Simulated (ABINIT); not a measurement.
WO3:

```xyz
4
Lattice="3.8062 0.0000 0.0000 0.0000 3.8062 0.0000 0.0000 0.0000 3.8062" Properties=species:S:1:pos:R:3 pbc="T T T"
W     0.0000    0.0000    0.0000
O     1.9031    0.0000    0.0000
O     0.0000    1.9031    0.0000
O     0.0000    0.0000    1.9031
```

The cell comes from a database or a generator and needn't be the stable form of this composition.

Program: ABINIT 10.8.3 (patched build). Alike in all runs: task band structure; no spin polarisation; cell as given; k mesh 7 × 7 × 7; smearing fermi-dirac 0.05 eV.

Task: Order these runs on this cell by their pressure, lowest first.
A. level r2SCAN; potentials or basis JTH PAW PBE v2.0; cutoff (eV) 762; fine-grid cutoff 1360.57 eV
B. level LDA; potentials or basis JTH PAW LDA v2.0; cutoff (eV) 626; fine-grid cutoff 1224.51 eV
C. level PBEsol; potentials or basis JTH PAW PBE v2.0; cutoff (eV) 626; fine-grid cutoff 1224.51 eV

Result: B (-6.2 GPa), A (-2.2 GPa), C (0.0 GPa).

Caveats: the atomic spheres overlap; the PAW data sets were made with another functional, which shifts forces and pressure a little (some runs).

Wall times with 4 atoms in the input: LDA band structure, 53 s; PBEsol band structure, 72 s; r2SCAN band structure, 4.1 min. They ran on one thread of Intel Xeon Platinum 8488C (Sapphire Rapids). Launch command: `abinit run.abi > log 2>&1`. This isn't a like-for-like benchmark. The hosts were shared, so the times are rough.
